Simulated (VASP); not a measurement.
TiAl: relaxation of cell and atoms with PBE

Crystal: TiAl.

```
Ti Al
1.0
     3.18598    0.00000    0.00000
     0.00000    3.18598    0.00000
     0.00000    0.00000    3.18598
Ti Al
1 1
Direct
  0.50000 0.50000 0.50000
  0.00000 0.00000 0.00000
```

```json
{
  "Program": "VASP 6.6.1",
  "Task": "relaxation of cell and atoms",
  "Functional": "PBE",
  "Potentials or basis": "VASP PAW PBE potentials, release 64 (Ti_sv, Al)",
  "Cutoff": "520 eV",
  "k mesh": "14 × 14 × 14",
  "Occupations": "gaussian, width 0.1 eV",
  "Spin": "no spin polarisation",
  "Further INCAR settings": "ALGO = Normal; EDIFF = 1e-07; IBRION = 2; POTIM = 0.3; EDIFFG = -0.005; NSW = 60; ISIF = 3"
}
```

```json
{
  "Pressure after relaxing": "0.0 GPa",
  "Band gap on the k mesh": "none (metal or under the smearing width)"
}
```

Final structure:
```xyz
2
Lattice="3.1860 0.0000 0.0000 0.0000 3.1860 0.0000 0.0000 0.0000 3.1860" Properties=species:S:1:pos:R:3 pbc="T T T"
Ti    1.5930    1.5930    1.5930
Al    0.0000    0.0000    0.0000
```

Levels at points of the mesh, in eV from the Fermi level:
| k point | band 3 | band 4 | band 5 | band 6 | band 7 | band 8 | band 9 | band 10 | band 11 |
| --- | --- | --- | --- | --- | --- | --- | --- | --- | --- |
| (0.00, 0.00, 0.00) | -33.12 | -33.12 | -9.26 | -1.43 | -1.43 | 1.78 | 1.78 | 1.78 | 4.37 |
| (0.50, 0.00, 0.00) | -33.11 | -33.11 | -6.04 | -5.18 | -0.55 | 0.14 | 0.14 | 1.98 | 2.94 |
| (0.50, 0.50, 0.00) | -33.27 | -33.09 | -5.01 | -2.12 | -2.12 | -1.47 | 0.70 | 0.70 | 2.69 |
| (0.50, 0.50, 0.50) | -33.25 | -33.25 | -3.08 | -3.08 | -3.08 | 0.58 | 2.75 | 2.76 | 2.89 |

It took 14 s on 1 thread of Intel(R) Xeon(R) Platinum 8488C (Sapphire Rapids), on a shared host, peak memory 0.17 GiB.

Caveat: the relaxation stopped at its first step, so nothing moved.
